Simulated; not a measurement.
## CsI, one cell by several methods

```
CELL_PARAMETERS angstrom
0.00000 3.90508 3.90508
3.90508 0.00000 3.90508
3.90508 3.90508 0.00000
ATOMIC_POSITIONS crystal
Cs 0.00000 0.00000 0.00000
I 0.50000 0.50000 0.50000
```

Atoms are numbered in the order listed.

Structure from Materials Project entry mp-614603 (possibly hypothetical), not relaxed further.

No spin–orbit coupling, which matters for the heavy atoms here.

Methods: DFT, PBE, PAW with the program's default frozen-core files, scalar-relativistic; DFT, PBE, all-electron PAW with datasets made for the crystal, scalar-relativistic; DFT, PBE, all-electron LAPW, scalar-relativistic.

For PAW: a Γ-centred 6×6×6 k mesh, Fermi–Dirac smearing of 0.03 eV, cutoff 420 eV, no spin polarisation. The crystal-made all-electron datasets (AE datasets) take a cutoff of 160 eV at this cell. LAPW targets a basis error of 0.5 meV/atom. The runs share mesh, smearing and spin set-up. Plane-wave (PAW) pressures include the program's estimate of the Pulay term.

Stress and pressure are positive in compression.

Levels count from the top of the valence band.

```
                      quantity     PAW  AE datasets    LAPW
                pressure (GPa)    0.15         0.15    0.15
                 band gap (eV)   3.906        3.905   3.905
highest filled level at W (eV)  -0.217       -0.217  -0.217
  lowest empty level at W (eV)   5.707        5.707   5.707
highest filled level at X (eV)  -0.095       -0.095  -0.095
  lowest empty level at X (eV)   4.495        4.495   4.495
highest filled level at K (eV)  -0.211       -0.211  -0.211
  lowest empty level at K (eV)   5.110        5.109   5.109
```

PAW's pressure differs from the LAPW value by about 0.01 GPa or less.

Cost: 3 timed runs behind this (inputs of 2 atoms) needed 11 to 20 s of wall time each, on one thread (processor not recorded). The program was a development build.
